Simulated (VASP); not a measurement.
# HfB (Fm-3m) in VASP: a series of runs

The runs below take HfB through single point, with PBE.

Everything below comes from runs of VASP 6.6.1. Logs are shortened: lines on timing, memory, paths and dates and some standing lists are left out, and cuts for length are marked.

**1. The structure**

The structure is cubic, space group Fm-3m (No. 225). Conventional cell: a = 4.620 Å, b = 4.620 Å, c = 4.620 Å, α = 90.00°, β = 90.00°, γ = 90.00°. Hf (site symmetry m-3m) has 6 B at 2.31 Å as nearest neighbours. B (site symmetry m-3m) is surrounded by 6 Hf at 2.31 Å.

**2. Single point, PBE**

File INCAR:

```
SYSTEM = HfB
  PREC = Accurate
  ENCUT = 460
  EDIFF = 1E-5
  ISMEAR = 0
  SIGMA = 0.2
  LREAL = .FALSE.
  LASPH = .TRUE.
  NELM = 100
  ALGO = Normal
  ISIF = 2
  LWAVE = .FALSE.
  LCHARG = .FALSE.
  GGA = PE
  ADDGRID = .FALSE.
```

File KPOINTS:

```
Automatic mesh
0
G
  11 11 11
  0 0 0
```

File POSCAR:

```
HfB
1.0
    0.0000000000      2.3100000000      2.3100000000
    2.3100000000      0.0000000000      2.3100000000
    2.3100000000      2.3100000000      0.0000000000
Hf B
1 1
Direct
    0.5000000000      0.5000000000      0.5000000000
    0.0000000000      0.0000000000      0.0000000000
```

Potentials or basis: VASP PAW PBE potentials, release 64 (Hf_pv, B_s).

On the command line:

```sh
> cat potpaw_PBE.64/Hf_pv/POTCAR potpaw_PBE.64/B_s/POTCAR > POTCAR
> mpirun -np 1 vasp_std > vasp.out
```

OUTCAR:

```text
SYSTEM = HfB
   PREC = Accurate
   ENCUT = 460
   EDIFF = 1E-5
   ISMEAR = 0
   LREAL = .FALSE.
   LASPH = .TRUE.
   NELM = 100
   ISIF = 2
   GGA = PE

 Found     56 irreducible k-points:

 Following reciprocal coordinates:
            Coordinates               Weight
  0.000000  0.000000  0.000000      1.000000
  0.090909  0.000000  0.000000      8.000000
  0.181818  0.000000  0.000000      8.000000
  0.272727  0.000000  0.000000      8.000000
  0.363636  0.000000  0.000000      8.000000
  0.454545  0.000000  0.000000      8.000000
   k-points           NKPTS =     56   k-points in BZ     NKDIM =     56   number of bands    NBANDS=     10
   number of dos      NEDOS =    301   number of ions     NIONS =      2
   total plane-waves  NPLWV =  13824
   dimension x,y,z NGX =    24 NGY =   24 NGZ =   24
   dimension x,y,z NGXF=    48 NGYF=   48 NGZF=   48
   ions per type =               1   1
   NGX,Y,Z   is equivalent  to a cutoff of  12.21, 12.21, 12.21 a.u.
   NGXF,Y,Z  is equivalent  to a cutoff of  24.43, 24.43, 24.43 a.u.
 SYSTEM =  HfB
   PREC   = accura    normal or accurate (medium, high low for compatibility)
   ISTART =      0    job   : 0-new  1-cont  2-samecut
   ICHARG =      2    charge: 1-file 2-atom 10-const
   ISPIN  =      1    spin polarized calculation?
   LNONCOLLINEAR =      F non collinear calculations
   LSORBIT =      F    spin-orbit coupling
   LASPH  =      T    aspherical Exc in radial PAW
   ENCUT  =  460.0 eV  33.81 Ry    5.81 a.u.   5.71  5.71  5.71*2*pi/ulx,y,z
   NELM   =    100;   NELMIN=  2; NELMDL= -5     # of ELM steps
   EDIFF  = 0.1E-04   stopping-criterion for ELM
   LREAL  =      F    real-space projection
   EDIFFG = 0.1E-03   stopping-criterion for IOM
   NSW    =      0    number of steps for IOM
   IBRION =     -1    ionic relax: 0-MD 1-quasi-New 2-CG
   NFREE  =      0    steps in history (QN), initial steepest desc. (CG)
   ISIF   =      2    stress and relaxation
   ISYM   =      2    0-nonsym 1-usesym 2-fastsym
   POTIM  = 0.5000    time-step for ionic-motion
   TEBEG  =    0.0;   TEEND  =   0.0 temperature during run
   PSTRESS=    0.0 pullay stress
   NELECT =      13.0000    total number of electrons
   NUPDOWN=      -1.0000    fix difference up-down
   EMIN   =  10.00;   EMAX   =-10.00  energy-range for DOS
   EFERMI =   0.00;   METHOD = LEGACY
   ISMEAR =     0;   SIGMA  =   0.20  broadening in eV -4-tet -1-fermi 0-gaus
   EFERMI_NEDOS =   21; number of points for ismear=-14 and -15
   IALGO  =     38    algorithm
   IMIX   =      4    mixing-type and parameters
     AMIX     =   0.40;   BMIX     =  1.00
     AMIX_MAG =   1.60;   BMIX_MAG =  1.00
  volume/ion in A,a.u.               =      12.33        83.18
  Fermi-wavevector in a.u.,A,eV,Ry     =   1.322617  2.499383 23.800871  1.749315
  Thomas-Fermi vector in A             =   2.452285
   LORBIT       =      0    0 simple, 1 ext, 2 COOP (PROOUT), +10 PAW based schemes
   GGA     = PE    functional components
   LHFCALC =     F    Hartree Fock is set to
   AEXX    =    0.0000 exact exchange contribution
   IVDW    =     0    specifies the selected vdW correction
   LEPSILON=     F    determine dielectric tensor
   LRPA    =     F    only Hartree local field effects (RPA)
 non-spin polarized calculation
 Gauss-broadening in eV      SIGMA  =   0.20
  energy-cutoff  :      460.00
  volume of cell :       24.65
 maximum number of plane-waves:       564
   NGX = 11   NGY = 11   NGZ = 11

 number of electron      13.0000002 magnetization

 Free energy of the ion-electron system (eV)
  ---------------------------------------------------
  ext. energy  EPLUGINS =         0.00000000
  ---------------------------------------------------
  free energy    TOTEN  =       -17.15756482 eV

  energy without entropy =      -17.13500479  energy(sigma->0) =      -17.14628481

 E-fermi :   5.7700     XC(G=0): -12.2674

 val. band max:        5.7666053622   @ k =   0.2727   0.1818   0.0000
 cond. band min:       5.7766864197   @ k =   0.1818   0.0000   0.0000
 fundamental gap:      0.0100810576
 Fermi energy:         5.7699926112

 k-point     1 :       0.0000    0.0000    0.0000
  band No.  band energies     occupation
      1     -22.5671      2.00000
      2     -22.5671      2.00000
      3     -22.5671      2.00000
      4      -3.8446      2.00000
      5       7.9327      0.00000
      6       7.9327      0.00000
      7       7.9327      0.00000
      8       9.6868      0.00000
      9       9.6868      0.00000
     10       9.6868      0.00000

 k-point     2 :       0.0909    0.0000    0.0000
  band No.  band energies     occupation
      1     -22.6292      2.00000
      2     -22.5733      2.00000
      3     -22.5733      2.00000
      4      -3.6054      2.00000
      5       7.1479      0.00000
      6       7.6577      0.00000
      7       7.6577      0.00000
      8       8.6709      0.00000
      9       8.6709      0.00000
     10      10.0923      0.00000

 k-point     3 :       0.1818    0.0000    0.0000
  band No.  band energies     occupation
      1     -22.7920      2.00000
      2     -22.5901      2.00000
      3     -22.5901      2.00000
      4      -2.9287      2.00000
      5       5.7767      0.96225
      6       6.4975      0.00000
      7       6.4975      0.00000
      8       9.0839      0.00000
      9       9.0839      0.00000
     10      10.5631      0.00000

 k-point     4 :       0.2727    0.0000    0.0000
  band No.  band energies     occupation
      1     -22.9975      2.00000
      2     -22.6119      2.00000
      3     -22.6119      2.00000
      4      -1.9253      2.00000
      5       4.3930      2.00000
      6       5.4685      1.96697
      7       5.4685      1.96697
      8      10.0328      0.00000
      9      10.0328      0.00000
     10      11.0165      0.00000

 k-point     5 :       0.3636    0.0000    0.0000
  band No.  band energies     occupation
      1     -23.1794      2.00000
      2     -22.6318      2.00000
      3     -22.6318      2.00000
      4      -0.7485      2.00000
      5       3.1102      2.00000
      6       4.7609      2.00000
      7       4.7609      2.00000
      8      11.1899      0.00000
      9      11.1899      0.00000
     10      11.7259      0.00000

 k-point     6 :       0.4545    0.0000    0.0000
  band No.  band energies     occupation
      1     -23.2845      2.00000
      2     -22.6435      2.00000
      3     -22.6435      2.00000
      4       0.4024      2.00000
      5       1.9696      2.00000
      6       4.4026      2.00000
      7       4.4026      2.00000
      8      12.1229      0.00000
      9      12.1229      0.00000
     10      12.8537      0.00000

 [... further k-points ...]

------------------------ aborting loop because EDIFF is reached ----------------------------------------

  FORCE on cell =-STRESS in cart. coord.  units (eV):
  Direction    XX          YY          ZZ          XY          YZ          ZX
  --------------------------------------------------------------------------------------
  -------------------------------------------------------------------------------------
  Total        4.7142523      4.7142523      4.7142523     -0.0000000     -0.0000000      0.0000000
  in kB      306.3779223    306.3779223    306.3779223     -0.0000000     -0.0000000      0.0000000
  external PRESSURE =     306.3779223 kB  Pullay stress =       0.0000000 kB

 VOLUME and BASIS-vectors are now :
 -----------------------------------------------------------------------------
  energy-cutoff  :      460.00
  volume of cell :       24.65
      direct lattice vectors                 reciprocal lattice vectors
     0.000000000  2.310000000  2.310000000    -0.216450216  0.216450216  0.216450216
     2.310000000  0.000000000  2.310000000     0.216450216 -0.216450216  0.216450216
     2.310000000  2.310000000  0.000000000     0.216450216  0.216450216 -0.216450216

 POSITION                                       TOTAL-FORCE (eV/Angst)
 -----------------------------------------------------------------------------------
      2.31000      2.31000      2.31000         0.000000      0.000000     -0.000000
      0.00000      0.00000      0.00000        -0.000000     -0.000000      0.000000
 -----------------------------------------------------------------------------------
    total drift:                               -0.000000     -0.000000      0.000000

  FREE ENERGIE OF THE ION-ELECTRON SYSTEM (eV)
  ---------------------------------------------------
  free  energy   TOTEN  =       -17.1575648195 eV

  energy  without entropy=      -17.1350047939  energy(sigma->0) =      -17.14628481
```

Wall time 3.9 s (1 thread of Intel Xeon 6975P-C (Granite Rapids), shared host); peak memory 0.14 GiB.

These settings aren't checked as converged: the numbers below hold their error.

What came out:

* Free energy: -17.1576 eV
* Pressure: 30.6 GPa
* Band gap on the k mesh: none (metal or under the smearing width)

Caveat: the pressure on the cell as given is tens of GPa.

**3. Single point, PBE**

INCAR is that of step 2.

KPOINTS is that of step 2.

File POSCAR:

```
HfB
1.0
    0.0000000000      2.3100000000      2.3100000000
    2.3100000000      0.0000000000      2.3100000000
    2.3100000000      2.3100000000      0.0000000000
Hf B
1 1
Direct
    0.5151560000      0.4972490000      0.5170180000
   -0.0078840000     -0.0130770000      0.0248910000
```

Potentials or basis: VASP PAW PBE potentials, release 64 (Hf_pv, B_s).

On the command line:

```sh
> cat potpaw_PBE.64/Hf_pv/POTCAR potpaw_PBE.64/B_s/POTCAR > POTCAR
> mpirun -np 1 vasp_std > vasp.out
```

Wall time 32 s (1 thread of Intel Xeon 6975P-C (Granite Rapids), shared host); peak memory 0.28 GiB.

The run converged, but some of its settings lie outside the range that counts as converged, so its numbers aren't taken as properties of the crystal.

What came out:

- Free energy: -17.1164 eV
- Pressure: 31.1 GPa
- Largest force: 0.975 eV/Å
- Band gap on the k mesh: none (metal or under the smearing width)

**4. Single point, PBE**

Edit INCAR of step 3 so:

```diff
@@ -3,3 +3,3 @@
   ENCUT = 460
-  EDIFF = 1E-5
+  EDIFF = 1E-6
   ISMEAR = 0
```

KPOINTS is that of step 3.

File POSCAR:

```
HfB
1.0
    0.0000000000      2.3100000000      2.3100000000
    2.3100000000      0.0000000000      2.3100000000
    2.3100000000      2.3100000000      0.0000000000
Hf B
1 1
Direct
    0.5000000000      0.5000000000      0.5000000000
    0.0000000000      0.0000000000      0.0000000000
```

On the command line:

```sh
> cat potpaw_PBE.64/Hf_pv/POTCAR potpaw_PBE.64/B_s/POTCAR > POTCAR
> mpirun -np 1 vasp_std > vasp.out
```

It took 4.1 s on 1 thread of Intel Xeon 6975P-C (Granite Rapids), shared host; peak memory 0.14 GiB.

These settings aren't checked as converged: the numbers below hold their error.

What came out:

```yaml
Free_energy: -17.1576 eV
Pressure: 30.7 GPa
Band_gap_on_the_k_mesh: none (metal or under the smearing width)
```

Caveat: the pressure on the cell as given is tens of GPa.

**5. Single point, PBE**

INCAR is that of step 4.

KPOINTS is that of step 4.

File POSCAR:

```
HfB
1.0
    0.0000000000      2.3100000000      2.3100000000
    2.3100000000      0.0000000000      2.3100000000
    2.3100000000      2.3100000000      0.0000000000
Hf B
1 1
Direct
    0.5151560000      0.4972490000      0.5170180000
   -0.0078840000     -0.0130770000      0.0248910000
```

Potentials or basis: VASP PAW PBE potentials, release 64 (Hf_pv, B_s).

On the command line:

```sh
> cat potpaw_PBE.64/Hf_pv/POTCAR potpaw_PBE.64/B_s/POTCAR > POTCAR
> mpirun -np 1 vasp_std > vasp.out
```

OUTCAR:

```text
SYSTEM = HfB
   PREC = Accurate
   ENCUT = 460
   EDIFF = 1E-6
   ISMEAR = 0
   LREAL = .FALSE.
   LASPH = .TRUE.
   NELM = 100
   ISIF = 2
   GGA = PE

 Found    666 irreducible k-points:

 Following reciprocal coordinates:
            Coordinates               Weight
  0.000000  0.000000  0.000000      1.000000
  0.090909  0.000000  0.000000      2.000000
  0.000000  0.090909  0.000000      2.000000
  0.000000  0.000000  0.090909      2.000000
  0.090909  0.090909  0.090909      2.000000
  0.181818  0.000000  0.000000      2.000000
   k-points           NKPTS =    666   k-points in BZ     NKDIM =    666   number of bands    NBANDS=     10
   number of dos      NEDOS =    301   number of ions     NIONS =      2
   total plane-waves  NPLWV =  13824
   dimension x,y,z NGX =    24 NGY =   24 NGZ =   24
   dimension x,y,z NGXF=    48 NGYF=   48 NGZF=   48
   ions per type =               1   1
   NGX,Y,Z   is equivalent  to a cutoff of  12.21, 12.21, 12.21 a.u.
   NGXF,Y,Z  is equivalent  to a cutoff of  24.43, 24.43, 24.43 a.u.
 SYSTEM =  HfB
   PREC   = accura    normal or accurate (medium, high low for compatibility)
   ISTART =      0    job   : 0-new  1-cont  2-samecut
   ICHARG =      2    charge: 1-file 2-atom 10-const
   ISPIN  =      1    spin polarized calculation?
   LNONCOLLINEAR =      F non collinear calculations
   LSORBIT =      F    spin-orbit coupling
   LASPH  =      T    aspherical Exc in radial PAW
[... 68 lines left out ...]
      9       9.6591      0.00000
     10       9.8551      0.00000
[... 53 lines left out ...]
 k-point     6 :       0.1818    0.0000    0.0000
  band No.  band energies     occupation
      1     -22.7957      2.00000
      2     -22.5968      2.00000
      3     -22.5916      2.00000
      4      -2.9248      2.00000
      5       5.7074      1.32276
      6       6.4663      0.00000
      7       6.5154      0.00000
      8       9.0571      0.00000
      9       9.0999      0.00000
     10      10.5701      0.00000

 [... further k-points ...]

------------------------ aborting loop because EDIFF is reached ----------------------------------------

  FORCE on cell =-STRESS in cart. coord.  units (eV):
  Direction    XX          YY          ZZ          XY          YZ          ZX
  --------------------------------------------------------------------------------------
  -------------------------------------------------------------------------------------
  Total        4.6702961      4.7330265      4.9814403     -0.0042289     -0.0575100     -0.0093098
  in kB      303.5212254    307.5980511    323.7423953     -0.2748333     -3.7375588     -0.6050425
  external PRESSURE =     311.6205573 kB  Pullay stress =       0.0000000 kB

 VOLUME and BASIS-vectors are now :
 -----------------------------------------------------------------------------
  energy-cutoff  :      460.00
  volume of cell :       24.65
      direct lattice vectors                 reciprocal lattice vectors
     0.000000000  2.310000000  2.310000000    -0.216450216  0.216450216  0.216450216
     2.310000000  0.000000000  2.310000000     0.216450216 -0.216450216  0.216450216
     2.310000000  2.310000000  0.000000000     0.216450216  0.216450216 -0.216450216

 POSITION                                       TOTAL-FORCE (eV/Angst)
 -----------------------------------------------------------------------------------
      2.34296      2.38432      2.33866        -0.063607     -0.395526     -0.889454
      2.33729      2.34929      4.57158         0.063607      0.395526      0.889454
 -----------------------------------------------------------------------------------
    total drift:                                0.000027     -0.000016     -0.000038

  FREE ENERGIE OF THE ION-ELECTRON SYSTEM (eV)
  ---------------------------------------------------
  free  energy   TOTEN  =       -17.1163872581 eV

  energy  without entropy=      -17.0941454503  energy(sigma->0) =      -17.10526635
```

Run time: 35 s. Hardware: 1 thread of Intel Xeon 6975P-C (Granite Rapids), shared host; peak memory 0.28 GiB.

The run converged, but some of its settings lie outside the range that counts as converged, so its numbers aren't taken as properties of the crystal.

Results:

| Quantity | Value |
| --- | --- |
| Free energy | -17.1164 eV |
| Pressure | 31.2 GPa |
| Largest force | 0.976 eV/Å |
| Band gap on the k mesh | none (metal or under the smearing width) |
